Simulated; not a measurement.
# TiSeS (P3m1) in the unnamed code: band structure with HSE06

Aim: the band structure of TiSeS with HSE06.

Everything below comes from runs of the unnamed code. Logs are shortened: lines on timing, memory, paths and dates and some standing lists are left out, and cuts for length are marked.

## 1. The structure

Symmetry: P3m1, No. 156, trigonal system. The conventional cell has a = 3.488 Å, b = 3.488 Å, c = 6.182 Å, α = 90.00°, β = 90.00°, γ = 120.00°. Se (site symmetry 3m) has 3 Ti at 2.57 Å as nearest neighbours. Ti (site symmetry 3m) has 3 S at 2.41 Å and 3 Se at 2.57 Å as nearest neighbours. Around S (site symmetry 3m) lie 3 Ti at 2.41 Å.

The cell comes from a database or a generator and needn't be the stable form of this composition.

## 2. Band structure, HSE06

File input:

```
crystal:
  lattice:
    - [3.4882679803, 0.0, 0.0]
    - [-1.7441339901, 3.0209286861, 0.0]
    - [0.0, 0.0, 6.18189375]
  atoms:
    - { symbol: Se, position: [0.6666666667, 0.3333333333, 0.24321068] }
    - { symbol: Ti, position: [0.3333333333, 0.6666666667, 0.9859768] }
    - { symbol: S, position: [0.0, 0.0, 0.77081351] }
hamiltonian:
  xc: hse06
  pseudopotentials: { kind: paw }
kpoints:
  mp_grid: { grid: [6, 6, 4] }
  band_path:
    path:
      - [[0.0, 0.0, 0.0], [0.5, 0.0, 0.0], [0.3333333333, 0.3333333333, 0.0], [0.0, 0.0, 0.0], [0.0, 0.0, 0.5], [0.5, 0.0, 0.5], [0.3333333333, 0.3333333333, 0.5], [0.0, 0.0, 0.5]]
      - [[0.5, 0.0, 0.5], [0.5, 0.0, 0.0]]
      - [[0.3333333333, 0.3333333333, 0.0], [0.3333333333, 0.3333333333, 0.5]]
    npoints: 4
scf:
  occupations: { method: fermi_dirac, width: 0.05 }
  n_extra_bands: 7
output:
  forces: true
  stress: true
  eigenvalues: true
  fatbands: false
  write_density: true
  write_potential: true
  elf: true
  volumetric_format: npy
```

Potentials or basis: unnamed-code PAW.

What it wrote:

```text
Warning: output.stress: scf.convergence.dr2_threshold = 1e-7 eV (the SCF's general default) is looser than the 3e-10 eV advised for a printed stress (1e-10 eV for each atom of the cell: 3). What an SCF threshold leaves in a stress goes as its square root, and in the free energy as the threshold itself, and one threshold admits the most on a small cell: of the crystals measured, under no hybrid functional and no lock of the moments, on runs that ended without the residual-converged pass, on stresses that held no estimate of that error, the worst erred by over 100 MPa in a component at 1e-7 eV an atom and by under 5 at 1e-10. Set scf.convergence.dr2_threshold to 3e-10 eV or tighter. The threshold is an SCF's pass mark: one that does not reach it within its budget of iterations ends unconverged, or closes short of it on a stop that the run arms, and scf.convergence.dr2_threshold's page says what that costs each kind of run
Warning: output.stress: scf.exx.energy_threshold = 1e-6 eV is looser than the 3e-8 eV advised for a stress under a hybrid functional (1e-8 eV for each atom of the cell: 3). Every SCF of the exchange loop can meet its threshold on dr2 while the loop round them stops early: no threshold on dr2 bounds what that leaves in the stress. Set scf.exx.energy_threshold to 3e-8 eV or tighter. The threshold is the loop's pass mark: a loop that does not reach it within its budget of cycles ends unconverged, and scf.exx.energy_threshold's page has the law
scf.n_extra_bands = 7 over 17 filled bands (N_el = 34.0): the run solves 24 bands
GPUs: using 1 of 1 available (devices: 1).
Engine: dft, x86_64-unknown-linux-gnu
Pseudopotentials: kind: paw
Pseudopotential: Se, paw, valence charge 16, recommended cutoff 420 eV (normal), Se.paw
Pseudopotential: Ti, paw, valence charge 12, recommended cutoff 420 eV (normal), Ti.paw
Pseudopotential: S, paw, valence charge 6, recommended cutoff 420 eV (normal), S.paw
Functional definition: HSE06
  parameter a = 0.25
  parameter omega = 0.11/bohr
  exchange = pbe_x - a*pbe_x_sr(omega) + a*exact_x_sr(omega)
  correlation = pbe_c
device memory: the entry about to start is reckoned to put 0.7 GiB on a device that reports 52.3 GiB free (of which the cap on the GPU budget leaves the run 18.0 GiB)
GPU FFT provider: cuFFT
GPU libraries: cuBLAS 13.8.2, cuFFT 12.4.0, cuSOLVER 12.3.4
Crystal: 3 atoms, lattice volume = 65.144 Å³
Basis set: ecut = 420 eV, 1287 PW (Γ), exchange–correlation on 48×48×90 points (8 copies of the dense FFT grid, shifted against one another)
Bands: 24, of which v1, the nominal top of the filled ones, is band 17 counted from 1 (16 counted from 0)
Symmetry: 6 space group operations
Space group: P3m1 (ITA 156), of the structure as read, at distance tolerance 4.0e-5 Å
k-points: 24 of 144 (time reversal used)
Non-local potential: Se, projectors of the file, l = 0: 2, l = 1: 2, l = 2: 3, l = 3: 1
Non-local potential: Ti, projectors of the file, l = 0: 3, l = 1: 2, l = 2: 3, l = 3: 1
Non-local potential: S, projectors of the file, l = 0: 2, l = 1: 2, l = 2: 2
PAW form: soft (Blöchl's): semilocal exchange-correlation on the pseudo side does not see the compensation charge
PAW frozen core: Se, regenerated for the run's functional, and the local potential with it (the file was generated under x = pbe(κ = 0.804, μ = 0.2195149727645171), c = pbe(β = 0.06672455060314922))
PAW frozen core: Ti, regenerated for the run's functional, and the local potential with it (the file was generated under x = pbe(κ = 0.804, μ = 0.2195149727645171), c = pbe(β = 0.06672455060314922))
PAW frozen core: S, regenerated for the run's functional, and the local potential with it (the file was generated under x = pbe(κ = 0.804, μ = 0.2195149727645171), c = pbe(β = 0.06672455060314922))
PAW one-centre angular grid: Se, 590 points (default); XC on 64 Gauss nodes
PAW one-centre angular grid: Ti, 590 points (default); XC on 64 Gauss nodes
PAW one-centre angular grid: S, 110 points (default); XC on 64 Gauss nodes
Initial density: superposition of atomic densities (neutral atoms: chi_scale 0, normalization atom), corrected by the library's trained network
Initial wavefunctions: pseudopotential atomic-orbital guess
GPU buffer pool allocated for 25920 grid points (all kernels)
GPU transforms: local potential and band sums: pruned to the plane-wave sphere, on 24×24×45
Functional: x = pbe(κ = 0.804, μ = 0.2195149727645171), c = pbe(β = 0.06672455060314922), warm-up for x = pbe(κ = 0.804, μ = 0.2195149727645171) + 0.25 (exact − pbe) at short range (hse, ω = 0.20786987370883472 Å⁻¹), c = pbe(β = 0.06672455060314922); HSE06 as pw.x's `hse` composes it (authors' and Libxc's form: `xc: wpbeh`)
SCF iter   1: F=—  HF=-8874.448671 eV  |F-HF|=—  |Δ(HF+E_count)|=         —  Δρ=2.02e-3  dr2=4.11e-3  ethr=1.77e-3  ⟨swp⟩=7.0  Hψ=2313  notcnv=0
preconditioner: auto → Kerker (q_TF=auto, 2.448 Å⁻¹)  [metal: Δε(μ)=0.109 eV  Ē_g=8.735 eV  σ=0.050 eV  W_gap=0.45  n_scr=22 (ndim 8)  ℏωp=18.4 eV  f_vac=0.060  D(μ)=1.22/eV (n_scr^D=2)]
SCF iter   2: F=—  HF=-8874.448747 eV  |F-HF|=—  |Δ(HF+E_count)|=   7.64e-5  Δρ=1.10e-3  dr2=1.20e-3  ethr=1.21e-5  ⟨swp⟩=3.7  Hψ=1347  notcnv=0  defer=3
SCF iter   3: F=—  HF=-8874.448956 eV  |F-HF|=—  |Δ(HF+E_count)|=   2.10e-4  Δρ=6.78e-4  dr2=5.17e-4  ethr=3.53e-6  ⟨swp⟩=3.3  Hψ=1143  notcnv=0  defer=3
iter 4 solved again at ethr=1.16e-7 eV; its pass at ethr=1.52e-6 eV (dr2=3.96e-5 eV) is discarded
SCF iter   4: F=—  HF=-8874.448917 eV  |F-HF|=—  |Δ(HF+E_count)|=   3.91e-5  Δρ=2.15e-4  dr2=3.90e-5  ethr=1.16e-7  ⟨swp⟩=3.9  Hψ=2244  notcnv=0
SCF iter   5: F=—  HF=-8874.448918 eV  |F-HF|=—  |Δ(HF+E_count)|=   1.03e-6  Δρ=6.17e-5  dr2=9.99e-6  ethr=1.15e-7  ⟨swp⟩=3.0  Hψ=1159  notcnv=0
SCF iter   6: F=—  HF=-8874.448916 eV  |F-HF|=—  |Δ(HF+E_count)|=   2.34e-6  Δρ=3.81e-5  dr2=2.46e-6  ethr=2.94e-8  ⟨swp⟩=3.0  Hψ=1147  notcnv=0
SCF iter   7: F=—  HF=-8874.448916 eV  |F-HF|=—  |Δ(HF+E_count)|=   2.59e-7  Δρ=1.64e-5  dr2=3.33e-7  ethr=7.22e-9  ⟨swp⟩=3.0  Hψ=1066  notcnv=0
SCF iter   8: F=—  HF=-8874.448916 eV  |F-HF|=—  |Δ(HF+E_count)|=   6.94e-8  Δρ=5.26e-6  dr2=3.91e-8  ethr=9.78e-10  ⟨swp⟩=3.1  Hψ=1202  notcnv=0
SCF iter   9: F=—  HF=-8874.448916 eV  |F-HF|=—  |Δ(HF+E_count)|=   2.10e-8  Δρ=2.82e-6  dr2=1.06e-8  ethr=1.15e-10  ⟨swp⟩=3.0  Hψ=1162  notcnv=0
SCF iter  10: F=-8874.448916 eV  HF=-8874.448916 eV  |F-HF|=6.91e-11  |Δ(HF+E_count)|=   2.07e-9  Δρ=7.02e-7  dr2=5.37e-10  ethr=3.11e-11  ⟨swp⟩=3.0  Hψ=1066  notcnv=0
SCF 1 converged in 10 iterations: F = -8874.448916 eV  dr2 = 5.37e-10
[... 34 lines left out ...]
Frozen-core exchange: fock
SCF iter   1: F=—  HF=-8876.103321 eV  |F-HF|=—  |Δ(HF+E_count)|=         —  Δρ=7.39e-5  dr2=2.98e-6  ethr=2.98e-6  ⟨swp⟩=3.8  Hψ=1254  notcnv=0
preconditioner: auto → none  [insulator: Δε(μ)=0.247 eV  Ē_g=10.156 eV  σ=0.050 eV  W_gap=0.84  n_scr=22 (ndim 8)  ℏωp=18.4 eV  f_vac=0.065  D(μ)=0.16/eV (n_scr^D=0)]
SCF iter   2: F=—  HF=-8876.103322 eV  |F-HF|=—  |Δ(HF+E_count)|=   1.02e-6  Δρ=4.25e-5  dr2=1.39e-6  ethr=7.11e-9  ⟨swp⟩=4.0  Hψ=1615  notcnv=0
SCF iter   3: F=—  HF=-8876.103324 eV  |F-HF|=—  |Δ(HF+E_count)|=   1.76e-6  Δρ=1.34e-5  dr2=7.88e-8  ethr=2.69e-9  ⟨swp⟩=3.8  Hψ=1222  notcnv=0  defer=1
SCF iter   4: F=—  HF=-8876.103324 eV  |F-HF|=—  |Δ(HF+E_count)|=   1.73e-8  Δρ=2.53e-6  dr2=2.62e-8  ethr=1.52e-10  ⟨swp⟩=4.6  Hψ=1522  notcnv=0  defer=1
SCF iter   5: F=—  HF=-8876.103324 eV  |F-HF|=—  |Δ(HF+E_count)|=   8.28e-8  Δρ=8.08e-6  dr2=8.48e-8  ethr=9.20e-12  ⟨swp⟩=5.2  Hψ=1728  notcnv=0  defer=1
SCF iter   6: F=—  HF=-8876.103324 eV  |F-HF|=—  |Δ(HF+E_count)|=   8.66e-9  Δρ=5.00e-6  dr2=3.47e-8  ethr=9.20e-12  ⟨swp⟩=4.4  Hψ=1461  notcnv=0  defer=5
SCF iter   7: F=—  HF=-8876.103324 eV  |F-HF|=—  |Δ(HF+E_count)|=   1.73e-9  Δρ=1.65e-6  dr2=5.07e-9  ethr=9.20e-12  ⟨swp⟩=4.6  Hψ=1368  notcnv=0  defer=4
SCF iter   8: F=-8876.103324 eV  HF=-8876.103324 eV  |F-HF|=1.45e-9  |Δ(HF+E_count)|=  1.56e-10  Δρ=1.07e-6  dr2=1.58e-9  ethr=9.20e-12  ⟨swp⟩=3.0  Hψ=1028  notcnv=0  defer=11
SCF 3 converged in 8 iterations: F = -8876.103324 eV  dr2 = 1.58e-9
  Residual-converged pass: ⟨swp⟩=3.4  Hψ=1390  notcnv=0  max |occ|·‖R‖ = 2.6e-7 eV (tolerance 2.7e-7 eV)  dr2=1.58e-9  dr2_onsite=7.81e-11  max |Δocc| = 3.4e-12
hybrid outer 2: dexx = +2.104e-6 eV, tail = 5.27e-8 eV, Δε = 3.60e-3 eV (about 9.32e-5 eV left of the loop's levels), ΔF = 2.17e-2 eV/Å (tail 2.57e-3)
GPU FFT provider: cuFFT
GPU libraries: cuBLAS 13.8.2, cuFFT 12.4.0, cuSOLVER 12.3.4
GPU buffer pool allocated for 25920 grid points (all kernels)
GPU transforms: local potential and band sums: pruned to the plane-wave sphere, on 24×24×45
Exchange kernel: α = 0.2500, screened, ω = 0.2079 Å⁻¹, Wigner–Seitz truncation, v(0) = 1045.9837 eV·Å³, q-mesh 6×6×4, nearest image of the exchange supercell L = 20.93 Å, pair-density grid 18×18×30, without the augmentation charges, whose exchange is taken in its separable form by FFT convolution over the k-point mesh (sized by the pseudopotential files, 24×24×45 at the most), smooth part of the exact exchange by density-matrix convolution in up to 4.34 GiB of GPU memory as planned if the GPU has room (build and FFT work areas not counted)
Frozen-core exchange: fock
SCF iter   1: F=—  HF=-8876.103324 eV  |F-HF|=—  |Δ(HF+E_count)|=         —  Δρ=4.07e-6  dr2=2.12e-8  ethr=7.75e-10  ⟨swp⟩=6.4  Hψ=1387  notcnv=0
preconditioner: auto → none  [insulator: Δε(μ)=0.248 eV  Ē_g=10.156 eV  σ=0.050 eV  W_gap=0.85  n_scr=22 (ndim 8)  ℏωp=18.4 eV  f_vac=0.065  D(μ)=0.16/eV (n_scr^D=0)]
SCF iter   2: F=—  HF=-8876.103324 eV  |F-HF|=—  |Δ(HF+E_count)|=   8.43e-9  Δρ=7.10e-6  dr2=6.87e-8  ethr=6.01e-11  ⟨swp⟩=3.9  Hψ=1266  notcnv=0  defer=1
SCF iter   3: F=-8876.103324 eV  HF=-8876.103324 eV  |F-HF|=1.86e-10  |Δ(HF+E_count)|=   9.10e-9  Δρ=1.35e-6  dr2=4.22e-10  ethr=6.01e-11  ⟨swp⟩=3.4  Hψ=1086  notcnv=0  defer=1
SCF 4 converged in 3 iterations: F = -8876.103324 eV  dr2 = 4.22e-10
  Residual-converged pass: ⟨swp⟩=4.0  Hψ=1624  notcnv=0  max |occ|·‖R‖ = 2.7e-7 eV (tolerance 2.7e-7 eV)  dr2=4.36e-10  dr2_onsite=1.06e-10  max |Δocc| = 2.1e-12
hybrid outer 3: dexx = +2.807e-9 eV, tail = 1.07e-9 eV, Δε = 1.40e-4 eV (about 2.62e-5 eV left of the loop's levels), ΔF = 2.00e-4 eV/Å (tail 2.13e-4)
device memory: the entry about to start is reckoned to put 0.5 GiB on a device that reports 44.3 GiB free (of which the cap on the GPU budget leaves the run 18.0 GiB)
NSCF: frozen V_eff on 39 k-points, pencils in batches of 32, up to order 108
hybrid SCF converged: 3 outer / 23 inner (+10 warm-up), last move |dexx| = 2.81e-9 eV, tail = 1.07e-9 eV
Stability not checked: this state was not tested for a lower state beside it, because the functional holds exact exchange (a hybrid, or Hartree-Fock), whose exchange loop this test does not read (fock_operator; see scf.lower_state_search)
Free energy (F): -8876.103324 eV
Frozen-core exchange: fock
Harris-Foulkes:  -8876.103324 eV  (|F-HF|=1.86e-10)
Internal energy: -8876.101527 eV  (E = F + TS)
E sigma→0 (E₀):  -8876.102426 eV
Entropy (-TS):   -0.001796 eV (-0.599 meV/atom)
Fermi energy:    8.089221 eV
--- Per-component energies (eV) ---
  E_band       = -692.404356
  E_kinetic    = 495.582120
  E_local      = -4268.302755  (includes V_loc(G=0)·N_el)
  E_nonlocal   = -565.070522
  E_hartree    = 1993.950733
  E_xc         = -241.341322
  E_vxc        = -247.655723  (∫ρ·V_xc dr)
  E_exx        = -119.089321  (= α·E_x^exact, valence–valence)
  E_paw        = -3495.757659  (= ΣΔE_a)
  E_vpaw       = 143.320177  (= ΣTr[D̂ρ^β])
  E_aug_tail   = -0.000486  (compensation charges beyond the density's cutoff)
  E_ewald      = -2674.736048
  E_core_change = -1.336266  (= ΣΔE_core)
  E_smearing   = -0.001796  (= −TS)
  E_closure    = -0.000001  (closes the sum)
  Σ components = -8876.103324   (vs F -8876.103324, Δ=0.00e0)
--- Forces (eV/Å), atoms counted from 1 ---
  atom   1  Se    -0.00000000    -0.00000000    -0.26643041
  atom   2  Ti    -0.00000000    -0.00000000     0.11904939
  atom   3  S      0.00000000    -0.00000000     0.14736837
  max |Σ_I F_I| component: 1.27e-5 eV/Å
--- Stress (GPa, compression-positive) ---
       -0.477155       0.000000       0.000000
        0.000000      -0.477155      -0.000000
        0.000000      -0.000000      -0.796128
  P = ⅓ Tr σ = -0.5835 GPa (-5.835 kbar)
--- Band table (eV; the first three rows and the last of 24) ---
  k-point 0: bands = ["-55.0176", "-43.2568", "-43.2568", "-43.2389", "-43.2389", "-43.2298", "-29.6011", "-29.5621", "-29.5621", "-7.6650", "-6.1249", "1.8588", "4.3235", "4.3235", "7.0591", "7.9672", "7.9672", "8.6793", "8.6793", "9.3433", "11.8488", "11.8488", "14.1141", "14.6226"]
  k-point 1: bands = ["-55.0176", "-43.2568", "-43.2568", "-43.2389", "-43.2389", "-43.2298", "-29.6011", "-29.5621", "-29.5621", "-7.5757", "-6.2772", "2.3142", "4.3331", "4.3331", "6.1247", "7.9180", "7.9180", "8.6768", "8.6768", "9.6308", "11.9366", "11.9366", "14.3071", "15.3328"]
  k-point 2: bands = ["-55.0176", "-43.2568", "-43.2568", "-43.2389", "-43.2389", "-43.2298", "-29.6011", "-29.5621", "-29.5621", "-7.4635", "-6.4501", "2.9869", "4.3429", "4.3429", "5.1174", "7.8704", "7.8704", "8.6739", "8.6739", "9.7892", "12.0253", "12.0253", "14.4806", "16.3884"]
  k-point 23: bands = ["-55.0062", "-43.2556", "-43.2553", "-43.2396", "-43.2391", "-43.2285", "-29.6490", "-29.6446", "-29.5766", "-5.9486", "-5.5017", "2.6131", "2.9406", "3.0759", "4.2967", "4.9789", "5.0225", "9.5366", "9.7956", "9.9285", "11.3468", "11.8831", "15.6454", "16.0076"]
```

Wall time 2.3 min (1 × NVIDIA H100 80GB HBM3 with 2 threads of AMD EPYC 7R13 (Zen 3), shared host); peak memory 3 GiB.

What came out:

- Free energy: -8876.1033 eV
- Pressure: -0.6 GPa
- Largest force: 0.266 eV/Å
- Band gap on the k mesh: 0.25 eV, indirect (least direct gap 0.71 eV)
- Band gap along the path: 0.25 eV, indirect (least direct gap 0.71 eV)

Forces on the atoms (eV/Å):
```
Se   0.000  0.000 -0.266
Ti   0.000  0.000  0.119
S    0.000  0.000  0.147
```

Levels at the corners of the path, in eV from the valence-band top:
| point | band 15 | band 16 | band 17 | band 18 | band 19 | band 20 |
| --- | --- | --- | --- | --- | --- | --- |
| Γ | -0.91 | 0.00 | 0.00 | 0.71 | 0.71 | 1.38 |
| M | -3.60 | -3.04 | -1.86 | 0.42 | 1.90 | 2.35 |
| K | -3.43 | -3.28 | -3.13 | 1.57 | 1.97 | 2.28 |
| Γ | -0.91 | 0.00 | 0.00 | 0.71 | 0.71 | 1.38 |
| A | -2.85 | -0.10 | -0.10 | 0.71 | 0.71 | 1.82 |
| L | -3.56 | -2.14 | -1.70 | 0.25 | 1.89 | 2.31 |
| H | -3.67 | -2.99 | -2.94 | 1.57 | 1.83 | 1.96 |
| A | -2.85 | -0.10 | -0.10 | 0.71 | 0.71 | 1.82 |
| L | -3.56 | -2.14 | -1.70 | 0.25 | 1.89 | 2.31 |
| M | -3.60 | -3.04 | -1.86 | 0.42 | 1.90 | 2.35 |
| K | -3.43 | -3.28 | -3.13 | 1.57 | 1.97 | 2.28 |
| H | -3.67 | -2.99 | -2.94 | 1.57 | 1.83 | 1.96 |

Caveat: this functional lacks dispersion, which binds the layers, so the pressure and a relaxed spacing across them are unreliable; the PAW data sets come from PBE, with cores solved anew for the run's functional, which leaves a small shift of forces and pressure; the thresholds are loose for stress.
